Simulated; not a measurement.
The system is CaZn2Sb2.

```
Sb Zn Ca
1.0
     4.44100    0.00000    0.00000
    -2.22050    3.84602    0.00000
     0.00000    0.00000    7.46400
Sb Zn Ca
2 2 1
Direct
  0.66667 0.33333 0.74290
  0.33333 0.66667 0.25710
  0.66667 0.33333 0.36930
  0.33333 0.66667 0.63070
  0.00000 0.00000 0.00000
```

```yaml
Program: an electronic-structure code
Task: single point
Functional: PBE
Potentials_or_basis: built-in PAW
Cutoff: "420 eV (not typed: the program's choice for these potentials)"
k_mesh: 7 × 7 × 4
Occupations: fermi-dirac, width 0.05 eV
Spin: no spin polarisation
```

On this cell: pressure 1.2 GPa; largest force 0.060 eV/Å; band gap on the k mesh none (metal or under the smearing width).

The same run follows on a disturbed copy (atoms moved at random, drawn with an rms of 0.05 Å):

```
CELL_PARAMETERS angstrom
4.44100 0.00000 0.00000
-2.22050 3.84602 0.00000
0.00000 0.00000 7.46400
ATOMIC_POSITIONS crystal
Sb 0.65747 0.32398 0.74813
Sb 0.33679 0.67273 0.25564
Zn 0.67487 0.33733 0.36942
Zn 0.32352 0.66484 0.63038
Ca 0.98733 0.98558 0.00530
```

Question: What does the disturbed cell give?

Answer: The energy (extrapolated to zero smearing) moves by +2.7 meV/atom; pressure 1.1 GPa; largest force 0.206 eV/Å; band gap on the k mesh none (metal or under the smearing width).

Forces in eV/Å, atoms in the order of the input:
```
Sb  -0.077  0.086 -0.138
Sb   0.062 -0.130  0.117
Zn  -0.109  0.027  0.098
Zn   0.077 -0.112  0.076
Ca   0.047  0.129 -0.153
```

Stress tensor (GPa, compression positive):
```
 1.41  0.21 -0.26
 0.21  1.44 -0.07
-0.26 -0.07  0.43
```

Cost: of two timed runs behind this (PBE single point; inputs of 5 atoms), the shorter took 4.8 s of wall time and the longer 17 s, on 2 threads of Intel Xeon Platinum 8581C (Emerald Rapids). Launch command: `dft run input.yaml --threads 2 --pin off --max-ram 5120MiB --backend cpu --events-out ev --progress --plain --runs-dir out`. The hosts were shared, so the times are rough. The program was a development build.
